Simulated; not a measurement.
**A run on Ti$_{2}$Co that went wrong**

Someone meant to compute Ti$_{2}$Co with PBEsol, plane waves and PAW and wrote this input.

```yaml
crystal:
  lattice:
    - [0.0, 3.365, 3.365]
    - [3.365, 0.0, 3.365]
    - [3.365, 3.365, 0.0]
  atoms:
    - { symbol: Ti, position: [0.125, 0.125, 0.125] }
    - { symbol: Ti, position: [0.625, 0.125, 0.125] }
    - { symbol: Ti, position: [0.125, 0.125, 0.625] }
    - { symbol: Ti, position: [0.125, 0.625, 0.125] }
    - { symbol: Co, position: [0.5, 0.5, 0.5], spin: 0.59 }
    - { symbol: Co, position: [0.75, 0.75, 0.75], spin: 0.59 }
basis:
  ecutwfc: 420
kpoints:
  mp_grid: { grid: [1, 1, 1] }
hamiltonian:
  xc: pbesol
scf:
  occupations: { method: gaussian, width: 0.1 }
output:
  forces: true
  stress: true
  eigenvalues: true
  populations: true
magnetization:
  spin_polarized: true
```

Command:

```bash
dft run input.yaml --threads 1 --pin off --max-ram 2560MiB --backend cpu --events-out ev --progress --plain --runs-dir out
```

From the log (HF is the Harris–Foulkes energy, dr2 the density residual in eV):

```text
Bands: 50, of which v1, the nominal top of the filled ones, is band 41 counted from 1 (40 counted from 0)
Symmetry: 48 space group operations
Space group: Fd-3m (ITA 227), of the structure as read, at distance tolerance 4.2e-5 Å
k-points: 1
PAW frozen core: Ti, regenerated for the run's functional, and the local potential with it (the file was generated under x = pbe(κ = 0.804, μ = 0.2195), c = pbe(β = 0.0667))
PAW frozen core: Co, regenerated for the run's functional, and the local potential with it (the file was generated under x = pbe(κ = 0.804, μ = 0.2195), c = pbe(β = 0.0667))
Initial density: superposition of atomic densities
Starting moments: Σ|m| = 1.18 μB on 2 of 6 sites
SCF iter   1: HF=-20092.444071 eV  Δρ=1.64e-1 (↑4.32e-2 ↓1.64e-1) dr2=2.59e1  dr2_m=5.14e0  M=4.024 μB ∫|m|=4.061 μB
spin=Collinear: Resta preconditioning applied to the charge; magnetization (m = ρ↑ − ρ↓) channel mixes plain (no charge-response kernel on spin).
SCF iter   2: HF=-20087.999668 eV  Δρ=9.69e-2 (↑9.69e-2 ↓8.68e-2) dr2=4.25e0  dr2_m=5.41e0  M=4.449 μB ∫|m|=4.556 μB
SCF iter   3: HF=-20087.428006 eV  Δρ=6.30e-2 (↑6.30e-2 ↓4.34e-2) dr2=1.89e0  dr2_m=1.72e0  M=4.017 μB ∫|m|=4.197 μB
SCF iter   4: HF=-20088.456255 eV  Δρ=1.14e-2 (↑9.74e-3 ↓1.14e-2) dr2=1.64e-1  dr2_m=4.32e-2  M=4.000 μB ∫|m|=4.275 μB
   ...
SCF iter  29: HF=-20088.912333 eV  Δρ=7.73e-6 (↑3.66e-6 ↓7.73e-6) dr2=8.47e-8  dr2_m=3.14e-9  M=4.000 μB ∫|m|=4.264 μB
SCF iter  30: HF=-20088.912333 eV  Δρ=7.87e-6 (↑3.55e-6 ↓7.87e-6) dr2=1.01e-7  dr2_m=3.33e-9  M=4.000 μB ∫|m|=4.264 μB
SCF iter  31: F=-20088.912333 eV  HF=-20088.912333 eV  Δρ=7.54e-7 (↑4.33e-7 ↓7.54e-7) dr2=1.19e-9  dr2_m=2.03e-11  M=4.000 μB ∫|m|=4.264 μB
SCF 1 converged in 31 iterations: F = -20088.912333 eV  dr2 = 1.19e-9
SCF converged after 31 iterations
Magnetization: 4.0000 μB (43.0000 up, 39.0000 down)
Absolute magnetization: 4.2635 μB (∫|ρ↑−ρ↓|, with the PAW one-centre terms)
Per-site moments (μB) at R_I (Å): [(0.3586, 0.9815), (0.3586, 0.9815), (0.3586, 0.9815), (0.3586, 0.9815), (1.1886, 1.1509), (1.1886, 1.1509)]
Free energy (F): -20088.912333 eV
E sigma→0 (E₀):  -20088.875373 eV
Entropy (-TS):   -0.073920 eV (-12.320 meV/atom)
Fermi energy:    17.123840 eV
--- Forces (eV/Å), atoms counted from 1 ---
  atom   1  Ti     0.00000000    -0.00000000     0.00000000
  atom   2  Ti    -0.00000000    -0.00000000    -0.00000000
  atom   3  Ti     0.00000000    -0.00000000    -0.00000000
  atom   4  Ti    -0.00000000     0.00000000     0.00000000
  atom   5  Co     0.00000000    -0.00000000    -0.00000000
  atom   6  Co    -0.00000000     0.00000000    -0.00000000
--- Stress (GPa, compression-positive) ---
      -18.822270      -0.000000       0.000000
       -0.000000     -18.822270       0.000000
        0.000000       0.000000     -18.822270
  P = ⅓ Tr σ = -18.8223 GPa (-188.223 kbar)
```

**Question.** The run converged, but its numbers aren't those of the intended crystal and state. Why?

**Answer.** The fault is one k-point for a metal. One point can't sample a Fermi surface. The cure is a converged mesh.

Mended input, as a difference (which also takes the starting moments of the reference run):

```diff
 crystal:
   atoms:
-    - { symbol: Co, position: [0.5, 0.5, 0.5], spin: 0.59 }
-    - { symbol: Co, position: [0.75, 0.75, 0.75], spin: 0.59 }
+    - { symbol: Co, position: [0.5, 0.5, 0.5], spin: 0.65 }
+    - { symbol: Co, position: [0.75, 0.75, 0.75], spin: 0.65 }
 kpoints:
-  mp_grid: { grid: [1, 1, 1] }
+  mp_grid: { grid: [10, 10, 10] }
```

Result of the mended run: a pressure of 15.99 GPa, no gap, site moments (μB) Co +0.54 (×2). The faulty run's energy lay 1.72 eV per atom lower. The faulty run also carried warnings: stability check not made.

The mended run took 56 s on 1 thread of Intel(R) Xeon(R) Processor @ 2.70GHz (shared host), peak memory 0.61 GiB.